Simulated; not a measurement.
**HfTc under changes of volume**

One of the cells (17.483 Å³/atom); the others are scaled copies at fixed shape and fractional positions:

```xyz
2
Lattice="3.2700 0.0000 0.0000 0.0000 3.2700 0.0000 0.0000 0.0000 3.2700" Properties=species:S:1:pos:R:3 pbc="T T T"
Hf    0.0000    0.0000    0.0000
Tc    1.6350    1.6350    1.6350
```

```yaml
Program: an electronic-structure code
Functional: PBE
Potentials_or_basis: built-in PAW earlier set
Cutoff: "500 eV (not typed: the program's choice for these potentials)"
k_mesh: 8 × 8 × 8
Occupations: fermi-dirac, width 0.05 eV
Spin: no spin polarisation
```

```tsv
volume (Å³/atom)	energy over the lowest point (meV/atom)	pressure (GPa)
16.434	35.55	12.2
16.784	?	?
17.133	2.79	3.3
17.483	0.00	-0.5
17.833	5.02	-3.9
18.182	17.10	-7.1
18.532	35.66	-9.9
```

Task: What does the run at 16.784 Å³/atom give?

Result: Energy over the lowest point 14.30 meV/atom; pressure 7.5 GPa.

Worked out: A Birch-Murnaghan fit of order 3 (a polynomial in V^(-2/3)) to the other rows has its minimum at 17.43 Å³/atom with B0 = V·E''(V) = 182 GPa and B' = 4.1. It gives 14.32 meV/atom at 16.784 Å³/atom, against the run's 14.30, and -dE/dV = 7.4 GPa, against 7.5.

Energies are extrapolated to zero smearing.

Cost: 7 timed runs behind this (PBE single point; inputs of 2 atoms) needed 0.97 to 1.6 s of wall time each (median 1.2 s), on 2 threads of Arm Neoverse V2. Launch command: `dft run input.yaml --threads 2 --pin off --max-ram 5120MiB --backend cpu --events-out ev --progress --plain --runs-dir out`. The hosts were shared, and the program was a development build.
